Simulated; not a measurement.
I: the effect of target pressure

I:

```
CELL_PARAMETERS angstrom
2.53835 -3.70662 0.00000
2.53835 3.70662 0.00000
-1.62087 0.00000 2.38110
ATOMIC_POSITIONS crystal
I 0.50000 0.50000 0.50000
```

Alike in all runs:

```yaml
Program: an electronic-structure code
Task: relaxation of cell and atoms
Functional: PBEsol
Potentials_or_basis: built-in PAW
Cutoff: "420 eV (not typed: the program's choice for these potentials)"
k_mesh: 7 × 7 × 11
Occupations: fermi-dirac, width 0.05 eV
Spin: no spin polarisation
```

Each run relaxes the cell or the atoms first.

```tsv
target pressure	relaxed volume (Å³/atom)
0 GPa	37.78
2 GPa	33.86
5 GPa	?
10 GPa	28.21
20 GPa	24.57
30 GPa	22.71
```

Question: What does the run with target pressure 5 GPa give?

Answer: Relaxed volume 31.04 Å³/atom.

Worked out: A parabola through the other rows of the relaxed volume, of slope -0.825 Å³/atom per GPa there, gives 32.23 Å³/atom, against the run's 31.04.

Caveats: the volume moved by over 15 %; the plane-wave basis is chosen anew once the cell has moved, so the energies of steps on either side of that aren't comparable; an odd number of electrons without spin polarisation forces a metal; a magnetic or distorted state may lie lower; the PAW data sets come from PBE, with cores solved anew for the run's functional, which leaves a small shift of forces and pressure.

Time and hardware: 6 timed runs behind this (PBEsol cell relaxation) took 26 to 43 s of wall time each (median 30 s), on 2 threads of Arm Neoverse V2. Launch command: `dft run input.yaml --threads 2 --pin off --max-ram 5632MiB --backend cpu --events-out ev --progress --plain --runs-dir out`. The hosts were shared, and the program was a development build.
